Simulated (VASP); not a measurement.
A run of VASP 6.6.1 is set up as follows.

INCAR

```
SYSTEM = LaPO4
PREC = Accurate ; ENCUT = 520
EDIFF = 1E-8 ; ISMEAR = -1
SIGMA = 0.02 ; LREAL = Auto
LASPH = .TRUE. ; NELM = 100
ALGO = Normal ; ISIF = 2
LWAVE = .FALSE. ; LCHARG = .FALSE.
GGA = PE ; LEFG = .TRUE.
NBANDS = 75
```

KPOINTS

```
Automatic mesh
0
G
  4 4 4
  0 0 0
```

Contents of POSCAR:

```
LaPO4
1.0
    7.2180582778      0.0000000000      0.0000000000
   -3.6090291389      6.2510218346      0.0000000000
    0.0000000000      0.0000000000      6.4552740200
La P O
3 3 12
Direct
    0.0000000000      0.5000000000      0.6666666667
    0.5000000000      0.5000000000      0.3333333333
    0.5000000000      0.0000000000      0.0000000000
    0.0000000000      0.5000000000      0.1666666667
    0.5000000000      0.5000000000      0.8333333333
    0.5000000000      0.0000000000      0.5000000000
    0.4474591200      0.3114940300      0.9787433600
    0.6885059700      0.1359650900      0.6454100267
    0.8640349100      0.5525408800      0.3120766933
    0.1359650900      0.4474591200      0.3120766933
    0.5525408800      0.8640349100      0.3545899733
    0.5525408800      0.6885059700      0.9787433600
    0.4474591200      0.1359650900      0.3545899733
    0.3114940300      0.4474591200      0.6879233067
    0.1359650900      0.6885059700      0.0212566400
    0.8640349100      0.3114940300      0.0212566400
    0.6885059700      0.5525408800      0.6879233067
    0.3114940300      0.8640349100      0.6454100267
```

Potentials or basis: VASP PAW PBE potentials, release 64 (La, P, O).

Command:

```sh
$ cat potpaw_PBE.64/La/POTCAR potpaw_PBE.64/P/POTCAR potpaw_PBE.64/O/POTCAR > POTCAR
$ mpirun -np 1 vasp_std > vasp.out
```

**Question.** What does it give for the largest force?

**Answer.** 0.703 eV/Å.

**Question.** What does it give for the band gap on the k mesh?

**Answer.** 4.92 eV, indirect (least direct gap 4.97 eV).

**Question.** Predict the pressure.

**Answer.** 3.6 GPa.

Electric field gradients, principal values (V/Å²):
```csv
atom,Vxx,Vyy,Vzz
1 La,38.454,105.328,-143.782
2 La,38.454,105.328,-143.782
3 La,38.454,105.328,-143.782
4 P,3.873,4.414,-8.287
5 P,3.874,4.413,-8.287
6 P,3.873,4.414,-8.287
7 O,-28.941,-43.247,72.188
8 O,-28.942,-43.245,72.187
9 O,-28.941,-43.248,72.189
10 O,-28.941,-43.248,72.189
11 O,-28.941,-43.248,72.189
12 O,-28.941,-43.247,72.188
13 O,-28.941,-43.248,72.189
14 O,-28.941,-43.247,72.188
15 O,-28.942,-43.245,72.187
16 O,-28.942,-43.245,72.187
17 O,-28.941,-43.247,72.188
18 O,-28.942,-43.245,72.187
```

Caveat: spin-orbit coupling is left out, which moves the levels of the heavy elements. A k mesh can miss the band edges.

Run time: the VASP run behind this (18 atoms in its input) needed 9.8 min on one MPI rank of Intel Xeon Platinum 8488C (Sapphire Rapids). The host was shared, so the time is rough.
